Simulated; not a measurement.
# TaRu (Pm-3m): convergence with cutoff

Aim: find how far cutoff must go before the results for TaRu settle, at PBE. This setting moves, with any that are tied to it; all else stays.

Program: an electronic-structure code. These are calculated values, not measurements. Logs are shortened: lines on timing, memory, paths and dates and some standing lists are left out, and cuts for length are marked.

## (1) The structure

Symmetry: Pm-3m, No. 221, cubic system. Conventional cell: a = 3.187 Å, b = 3.187 Å, c = 3.187 Å, α = 90.00°, β = 90.00°, γ = 90.00°. Ta (site symmetry m-3m) has 8 Ru at 2.76 Å as nearest neighbours. Ru (site symmetry m-3m) has 8 Ta at 2.76 Å as nearest neighbours.

## (2) With cutoff 80 eV

The input, input.yaml:

```yaml
crystal:
  lattice:
    - [3.187, 0.0, 0.0]
    - [0.0, 3.187, 0.0]
    - [0.0, 0.0, 3.187]
  atoms:
    - { symbol: Ta, position: [0.5, 0.5, 0.5] }
    - { symbol: Ru, position: [0.0, 0.0, 0.0] }
kpoints:
  mp_grid: { grid: [8, 8, 8] }
scf:
  occupations: { method: fermi_dirac, width: 0.05 }
hamiltonian:
  xc: pbe
  pseudopotentials: { kind: all_electron, lapw: { basis_error: 0.001 } }
output:
  forces: true
  stress: true
  eigenvalues: true
basis:
  ecutwfc: 80
```

Potentials or basis: all-electron LAPW, scalar-relativistic.

The run is started by

```console
$ dft run input.yaml --threads 1 --pin off --max-ram 3072MiB --backend cpu --events-out ev --progress --plain --runs-dir out
```

What it wrote:

```text
Warning: RAYON_NUM_THREADS=1 ignored (pool sized by the plan → 1); use --threads N
LAPW: plane waves up to 4.582 Å⁻¹, error target 1.0e-3 eV per atom; small_component_spin mean_spin; the cutoff is typed (target and bands ask for 270.8 eV, largest radius times wave number 6.5, largest estimated error of a free atom 1.5e0 eV); Ru in spheres of 1.348 Å, 26 of its electrons in bands, Dirac shells []; Ta in spheres of 1.412 Å, 43 of its electrons in bands, Dirac shells [] (how accurate: hamiltonian.pseudopotentials.lapw.basis_error, Limitations)
Engine: dft, aarch64-unknown-linux-gnu
Pseudopotentials: kind: all_electron
Pseudopotential: Ta, LAPW, valence charge 43, lapw/all_electron/scalar/gaussian/Ta, Koelling and Harmon's equation, gaussian nucleus
Pseudopotential: Ru, LAPW, valence charge 26, lapw/all_electron/scalar/gaussian/Ru, Koelling and Harmon's equation, gaussian nucleus
Functional definition: PBE
  parameter kappa = 0.804
  parameter beta = 0.06672455060314922
  exchange = pbe_x(kappa = kappa, mu = beta*pi^2/3)
  correlation = pbe_c(beta = beta)
Crystal: 2 atoms, lattice volume = 32.370 Å³
Basis set: ecut = 79.99999999999999 eV, 57 PW (Γ), exchange–correlation at level 2
Bands: 42, of which v1, the nominal top of the filled ones, is band 35 counted from 1 (34 counted from 0)
Symmetry: 48 space group operations
Space group: Pm-3m (ITA 221), of the structure as read, at distance tolerance 3.2e-5 Å
k-points: 35 of 512
Non-local potential: Ta, projectors of the file, none
Non-local potential: Ru, projectors of the file, none
Initial density: superposition of atomic densities (chi_scale 0.1, normalization cell, long waves kept (reshape's long-wave potential 0.00 eV rms))
Initial wavefunctions: plane waves of lowest kinetic energy (no species holds an atomic orbital)
Functional: x = pbe(κ = 0.804, μ = 0.2195149727645171), c = pbe(β = 0.06672455060314922)
iter 1 solved again at ethr=2.19e-3 eV; its pass at ethr=1.00e-1 eV (dr2=1.51e0 eV) is discarded
SCF iter   1: F=—  HF=-547864.692462 eV  |F-HF|=—  |Δ(HF+E_count)|=         —  Δρ=6.31e-2  dr2=1.51e0  ethr=2.19e-3  ⟨swp⟩=2.0  Hψ=8709  notcnv=0  trunc=3
preconditioner: auto → Kerker (q_TF=auto, 3.095 Å⁻¹)  [metal: Δε(μ)=0.048 eV  Ē_g=20.970 eV  σ=0.050 eV  W_gap=0.22  n_scr=18 (ndim 8)  ℏωp=37.5 eV  f_vac=0.000  D(μ)=2.40/eV (n_scr^D=26)]
SCF iter   2: F=—  HF=-547865.680025 eV  |F-HF|=—  |Δ(HF+E_count)|=   9.88e-1  Δρ=9.28e-2  dr2=5.51e0  ethr=2.19e-3  ⟨swp⟩=2.0  Hψ=4114  notcnv=0  recentre
preconditioner: auto → Resta (q_TF=auto, 3.095 Å⁻¹)  ε∞=4.2  [insulator: Δε(μ)=0.209 eV  Ē_g=20.934 eV  σ=0.050 eV  W_gap=0.78  n_scr=18 (ndim 8)  ℏωp=37.5 eV  f_vac=0.000  D(μ)=0.55/eV (n_scr^D=0)  ε∞_Penn≈4.2]
iter 3 solved again at ethr=1.97e-4 eV; its pass at ethr=2.19e-3 eV (dr2=1.36e-1 eV) is discarded
SCF iter   3: F=—  HF=-547863.768108 eV  |F-HF|=—  |Δ(HF+E_count)|=    1.91e0  Δρ=2.45e-2  dr2=1.36e-1  ethr=1.97e-4  ⟨swp⟩=2.0  Hψ=6864  notcnv=0
SCF iter   4: F=—  HF=-547863.657169 eV  |F-HF|=—  |Δ(HF+E_count)|=         —  Δρ=7.21e-3  dr2=1.60e-2  ethr=1.97e-4  ⟨swp⟩=2.0  Hψ=4101  notcnv=0
the basis was enlarged: its passes take 268.2 KiB over the memory plan, 1 of 1 planned eigensolver slots
SCF iter   5: F=—  HF=-547863.652125 eV  |F-HF|=—  |Δ(HF+E_count)|=   5.04e-3  Δρ=5.18e-3  dr2=8.76e-3  ethr=2.32e-5  ⟨swp⟩=2.0  Hψ=4102  notcnv=0
SCF iter   6: F=—  HF=-547863.654970 eV  |F-HF|=—  |Δ(HF+E_count)|=   2.85e-3  Δρ=3.89e-3  dr2=9.45e-3  ethr=1.27e-5  ⟨swp⟩=2.0  Hψ=4065  notcnv=0
SCF iter   7: F=—  HF=-547863.652957 eV  |F-HF|=—  |Δ(HF+E_count)|=   2.01e-3  Δρ=2.17e-3  dr2=2.95e-3  ethr=1.27e-5  ⟨swp⟩=2.0  Hψ=3887  notcnv=0
SCF iter   8: F=—  HF=-547863.652367 eV  |F-HF|=—  |Δ(HF+E_count)|=   5.90e-4  Δρ=3.99e-4  dr2=9.11e-5  ethr=4.28e-6  ⟨swp⟩=2.0  Hψ=3926  notcnv=0
SCF iter   9: F=—  HF=-547863.652347 eV  |F-HF|=—  |Δ(HF+E_count)|=   2.08e-5  Δρ=1.32e-4  dr2=9.84e-6  ethr=1.32e-7  ⟨swp⟩=2.0  Hψ=4342  notcnv=0
SCF iter  10: F=-547863.652345 eV  HF=-547863.652345 eV  |F-HF|=4.52e-8  |Δ(HF+E_count)|=   1.74e-6  Δρ=1.23e-5  dr2=8.35e-8  ethr=1.43e-8  ⟨swp⟩=2.0  Hψ=4342  notcnv=0
SCF 1 converged in 10 iterations: F = -547863.652345 eV  dr2 = 8.35e-8
the basis misses lapw.basis_error, or isn't shown to meet it; the report's basis errors tell why
SCF converged after 10 iterations
Free energy (F): -547863.652345 eV
Harris-Foulkes:  -547863.652345 eV  (|F-HF|=4.52e-8)
Internal energy: -547863.624859 eV  (E = F + TS)
E sigma→0 (E₀):  -547863.638602 eV
Entropy (-TS):   -0.027486 eV (-13.743 meV/atom)
Fermi energy:    25.536194 eV
--- Per-component energies (eV) ---
  E_band       = -6579.263234
  E_kinetic    = 602149.400092
  E_xc         = -12264.729737
  E_electrostatic = -1137748.295214  (all electrons and nuclei)
  E_smearing   = -0.027486  (= −TS)
  E_closure    = 0.000000  (closes the sum)
  E_atoms      = -547845.313447  (free atoms, spherical and without spin; not in F)
  Σ components = -547863.652345   (vs F -547863.652345, Δ=0.00e0)
  Basis errors (estimates in eV, not in F): energy 6.0e-1 per atom: plane waves 6.0e-1 (4.8e-1 summed), levels above the bands 2.3e-82, relativity 6.6e-8, radial functions 3.6e-5, core shells 8.1e-7; eigenvalues (radial functions only) 3.0e-6; not estimated: angular momenta, meshes, grids; target (lapw.basis_error) 1.0e-3, missed at the typed basis.ecutwfc; muffin-tin radii Ru 1.348 Å, Ta 1.412 Å
--- Forces (eV/Å), atoms counted from 1 ---
  atom   1  Ta    -0.00000000    -0.00000000    -0.00000000
  atom   2  Ru     0.00000000     0.00000000    -0.00000000
  max |Σ_I F_I| component: 1.64e-31 eV/Å
--- Stress (GPa, compression-positive) ---
        5.094029      -0.000000       0.000000
       -0.000000       5.094029       0.000000
        0.000000       0.000000       5.094029
  P = ⅓ Tr σ = 5.0940 GPa (50.940 kbar)
--- Band table (eV; the first three rows and the last of 35) ---
  k-point 0: bands = ["-370.5324", "-370.5324", "-370.5324", "-244.5444", "-244.5444", "-244.5116", "-244.5116", "-244.5116", "-192.0980", "-192.0980", "-192.0884", "-192.0884", "-192.0884", "-47.7501", "-43.2043", "-17.7183", "-17.7183", "-17.7183", "-9.5500", "-9.5500", "-9.5500", "5.0272", "5.0272", "5.0272", "5.0311", "5.0311", "5.0311", "5.0384", "16.6938", "19.6612", "19.6612", "23.2012", "23.2012", "23.2012", "26.6066", "26.6066", "29.4553", "29.4553", "29.4553", "33.3718", "33.3718", "33.3718"]
  k-point 1: bands = ["-370.5324", "-370.5324", "-370.5324", "-244.5444", "-244.5444", "-244.5116", "-244.5116", "-244.5116", "-192.0980", "-192.0980", "-192.0884", "-192.0884", "-192.0884", "-47.7483", "-43.2027", "-17.7259", "-17.7122", "-17.7122", "-9.5938", "-9.5477", "-9.5477", "5.0280", "5.0289", "5.0292", "5.0292", "5.0350", "5.0350", "5.0381", "17.0337", "19.8418", "19.9309", "23.1894", "23.1894", "23.3153", "26.2246", "26.7442", "28.5227", "28.5227", "29.2289", "32.3639", "34.7642", "34.7642"]
  k-point 2: bands = ["-370.5324", "-370.5324", "-370.5324", "-244.5444", "-244.5444", "-244.5116", "-244.5116", "-244.5116", "-192.0980", "-192.0980", "-192.0884", "-192.0884", "-192.0884", "-47.7450", "-43.1995", "-17.7631", "-17.7003", "-17.7003", "-9.7138", "-9.5442", "-9.5442", "5.0226", "5.0298", "5.0298", "5.0306", "5.0336", "5.0336", "5.0341", "17.9757", "20.4201", "20.5648", "23.1103", "23.1103", "23.6246", "25.2528", "26.8701", "27.0305", "27.0305", "28.6648", "30.6431", "37.3103", "37.3103"]
  k-point 34: bands = ["-370.5324", "-370.5324", "-370.5324", "-244.5444", "-244.5444", "-244.5116", "-244.5116", "-244.5116", "-192.0980", "-192.0980", "-192.0884", "-192.0884", "-192.0884", "-47.7285", "-43.1709", "-17.7907", "-17.7907", "-17.7907", "-9.8118", "-9.8118", "-9.8118", "5.0207", "5.0207", "5.0207", "5.0258", "5.0345", "5.0345", "5.0345", "21.7563", "21.7563", "21.7563", "22.5646", "22.5646", "22.5646", "25.2413", "25.2413", "29.7245", "29.7245", "32.4000", "33.0687", "34.7347", "34.7347"]
```

Run time: 9.3 s. Hardware: 1 thread of Arm Neoverse V1, shared host; peak memory 0.29 GiB.

Results:

```
Free energy            : -547863.6523 eV
Pressure               : 5.1 GPa
Band gap on the k mesh : none (metal or under the smearing width)
```

## (3) With cutoff 110 eV

input.yaml: that of step 2 with these lines changed.

```diff
@@ -20,2 +20,2 @@
 basis:
-  ecutwfc: 80
+  ecutwfc: 110
```

Potentials or basis: all-electron LAPW, scalar-relativistic.

The run is started by

```console
$ dft run input.yaml --threads 1 --pin off --max-ram 3072MiB --backend cpu --events-out ev --progress --plain --runs-dir out
```

Run time: 10 s. Hardware: 1 thread of Arm Neoverse V1, shared host; peak memory 0.3 GiB.

Results:

```
Free energy            : -547864.5958 eV
Pressure               : -1.0 GPa
Band gap on the k mesh : none (metal or under the smearing width)
```

## (4) With cutoff 140 eV

input.yaml: that of step 3 with these lines changed.

```diff
@@ -20,2 +20,2 @@
 basis:
-  ecutwfc: 110
+  ecutwfc: 140
```

The run is started by

```console
$ dft run input.yaml --threads 1 --pin off --max-ram 3072MiB --backend cpu --events-out ev --progress --plain --runs-dir out
```

Run time: 12 s. Hardware: 1 thread of Arm Neoverse V1, shared host; peak memory 0.31 GiB.

What came out:

| Property | Result |
| --- | --- |
| Free energy | -547864.7808 eV |
| Pressure | -2.2 GPa |
| Band gap on the k mesh | none (metal or under the smearing width) |

## (5) With cutoff 180 eV

input.yaml: that of step 4 with these lines changed.

```diff
@@ -20,2 +20,2 @@
 basis:
-  ecutwfc: 140
+  ecutwfc: 180
```

The run is started by

```console
$ dft run input.yaml --threads 1 --pin off --max-ram 3072MiB --backend cpu --events-out ev --progress --plain --runs-dir out
```

Run time: 13 s. Hardware: 1 thread of Arm Neoverse V1, shared host; peak memory 0.32 GiB.

Results:

- Free energy: -547864.8298 eV
- Pressure: -2.6 GPa
- Band gap on the k mesh: none (metal or under the smearing width)

## (6) With cutoff 230 eV

input.yaml: that of step 5 with these lines changed.

```diff
@@ -20,2 +20,2 @@
 basis:
-  ecutwfc: 180
+  ecutwfc: 230
```

Potentials or basis: all-electron LAPW, scalar-relativistic.

The run is started by

```console
$ dft run input.yaml --threads 1 --pin off --max-ram 3072MiB --backend cpu --events-out ev --progress --plain --runs-dir out
```

Run time: 15 s. Hardware: 1 thread of Arm Neoverse V1, shared host; peak memory 0.33 GiB.

What came out:

* Free energy: -547864.8396 eV
* Pressure: -2.6 GPa
* Band gap on the k mesh: none (metal or under the smearing width)

## (7) With cutoff 290 eV

input.yaml: that of step 6 with these lines changed.

```diff
@@ -20,2 +20,2 @@
 basis:
-  ecutwfc: 230
+  ecutwfc: 290
```

The run is started by

```console
$ dft run input.yaml --threads 1 --pin off --max-ram 3072MiB --backend cpu --events-out ev --progress --plain --runs-dir out
```

Wall time 19 s (1 thread of Arm Neoverse V1, shared host); peak memory 0.35 GiB.

What came out:

* Free energy: -547864.8411 eV
* Pressure: -2.6 GPa
* Band gap on the k mesh: none (metal or under the smearing width)

## (8) With cutoff 360 eV

input.yaml: that of step 7 with these lines changed.

```diff
@@ -20,2 +20,2 @@
 basis:
-  ecutwfc: 290
+  ecutwfc: 360
```

The run is started by

```console
$ dft run input.yaml --threads 1 --pin off --max-ram 3072MiB --backend cpu --events-out ev --progress --plain --runs-dir out
```

It took 22 s on 1 thread of Arm Neoverse V1, shared host; peak memory 0.39 GiB.

What came out:

```
Free energy            : -547864.8412 eV
Pressure               : -2.6 GPa
Band gap on the k mesh : none (metal or under the smearing width)
```

## (9) With cutoff 450 eV

input.yaml: that of step 8 with these lines changed.

```diff
@@ -20,2 +20,2 @@
 basis:
-  ecutwfc: 360
+  ecutwfc: 450
```

Potentials or basis: all-electron LAPW, scalar-relativistic.

The run is started by

```console
$ dft run input.yaml --threads 1 --pin off --max-ram 3072MiB --backend cpu --events-out ev --progress --plain --runs-dir out
```

It took 36 s on 1 thread of Arm Neoverse V1, shared host; peak memory 0.47 GiB.

Results (log left out):

```
Free energy            : -547864.8412 eV
Pressure               : -2.6 GPa
Band gap on the k mesh : none (metal or under the smearing width)
```

## (10) With cutoff 560 eV

input.yaml: that of step 9 with these lines changed.

```diff
@@ -20,2 +20,2 @@
 basis:
-  ecutwfc: 450
+  ecutwfc: 560
```

The run is started by

```console
$ dft run input.yaml --threads 1 --pin off --max-ram 3072MiB --backend cpu --events-out ev --progress --plain --runs-dir out
```

It took 54 s on 1 thread of Arm Neoverse V1, shared host; peak memory 0.62 GiB.

It converged, with:

```yaml
Free_energy: -547864.8412 eV
Pressure: -2.6 GPa
Band_gap_on_the_k_mesh: none (metal or under the smearing width)
```

## (11) Summary

| cutoff | energy less the tightest run, at zero smearing (meV/atom) | pressure (GPa) | SCF cycles | CPU time (s) | peak memory (GiB) |
| --- | --- | --- | --- | --- | --- |
| 80 eV | 594.51 | 5.09 | 10 | 9.3 | 0.29 |
| 110 eV | 122.72 | -1.03 | 10 | 10 | 0.3 |
| 140 eV | 30.19 | -2.25 | 10 | 12 | 0.31 |
| 180 eV | 5.69 | -2.56 | 10 | 13 | 0.32 |
| 230 eV | 0.78 | -2.62 | 10 | 15 | 0.33 |
| 290 eV | 0.07 | -2.63 | 10 | 19 | 0.35 |
| 360 eV | -0.01 | -2.63 | 10 | 22 | 0.39 |
| 450 eV | 0.00 | -2.63 | 10 | 36 | 0.47 |
| 560 eV | 0.00 | -2.63 | 10 | 54 | 0.62 |

Against the tightest run, the energy stays within 1 meV/atom from 230 eV on; the pressure stays within 0.1 GPa from 180 eV on. The tightest run that finished is the yardstick and may itself not be fully converged.
